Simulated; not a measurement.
# HgSe: what relativity and spin–orbit coupling change

```
Hg Se
1.0
     0.00000    2.90461    2.90461
     2.90461    0.00000    2.90461
     2.90461    2.90461    0.00000
Hg Se
1 1
Cartesian
  0.0000 0.0000 0.0000
  2.9046 2.9046 2.9046
```

Atoms are numbered in the order listed.

The cell is the one relaxed in the Materials Project (mp-957), not relaxed further here; entries there can be hypothetical.

One fixed cell is solved with PBEsol by PAW (frozen-core files) under different relativistic treatments. Pressure is positive in compression.

The runs use a Γ-centred 10×10×10 k mesh, Fermi–Dirac smearing of 0.03 eV, cutoff 420 eV, no spin polarisation; the PAW files were made with PBE, and the program remakes their frozen cores for this functional.

| setting | P (GPa) | lowest level at Γ above −25 eV, from the valence-band top or, without a gap, the Fermi level (eV) |
| --- | --- | --- |
| scalar-relativistic | -4.45 | -13.26 |
| with spin–orbit coupling | -4.93 | -13.26 |

Of two timed runs behind this (inputs of 2 atoms), the shorter needed 22 s of wall time and the longer 32 s, on one thread (processor not recorded). The program was a development build.
